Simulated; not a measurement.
## MgPd: moving Mg off its site

MgPd, Pm-3m, a = 3.160 Å (as given, not relaxed at this level: -0.5 GPa). The structure is a COD entry; whether it is the stable form wasn't checked. The program: r2SCAN, PAW, 500 eV, Γ-centred 16×16×16 mesh on 2 atoms, Gaussian smearing 0.15 eV; no spin polarisation.

```yaml
crystal:
  lattice:
    - [3.16000, 0.00000, 0.00000]
    - [0.00000, 3.16000, 0.00000]
    - [0.00000, 0.00000, 3.16000]
  atoms:
    - { symbol: Mg, position: [0.00000, 0.00000, 0.00000] }
    - { symbol: Pd, position: [0.50000, 0.50000, 0.50000] }
```

Atom 1 (Mg) moves by x along the unit vector (0.707, 0.707, 0.000), with its periodic images; all else is held. y is the free energy of the cell over the start, F the force along the path summed over the moved atoms. Symmetry makes y even in x.

```
  x (Å) y (meV) F (eV/Å)
-0.5000        ?         ?
-0.2500    137.5      1.14
 0.0000      0.0      0.00
 0.1250     33.4     -0.54
 0.1875     76.1     -0.83
 0.3125    219.4     -1.48
 0.3750    323.9     -1.86
 0.4375    453.4     -2.29
```

Task: Fit y = c2 x² + c4 x⁴ to the energies of the other rows, give the force constant, and predict energy and force of the missing row.

Result: Least squares on the rows shown. y = 2119.2 x² + 1304.8 x⁴. The force constant is 2 c2 = 4.24 eV/Å² (for all images moving together, not for a lone atom). With two atoms in a cubic cell this is the optical mode at Γ (in a metal it hangs on mesh and smearing): ω = 521.5 √(2 c2/μ) = 241 cm⁻¹ for μ = 19.79 u. The force −dy/dx at the missing row is 2.77 eV/Å (computed 2.76). At x = -0.5000 the fit asked for gives 611.3 meV. The run gave 611.1 meV, so the fit is 0.2 meV too high, a small miss on the scale of the series.

Cost: 8 of the runs behind this (r2SCAN single point; inputs of 2 atoms) took 12 to 81 s of wall time each (median 68 s), on one thread of Arm Neoverse V2. Launch command: `dft run input.yaml --threads 1 --pin off --max-ram 2560MiB --backend cpu --events-out ev --progress --plain --runs-dir out`. The hosts were shared, and the program was a development build.
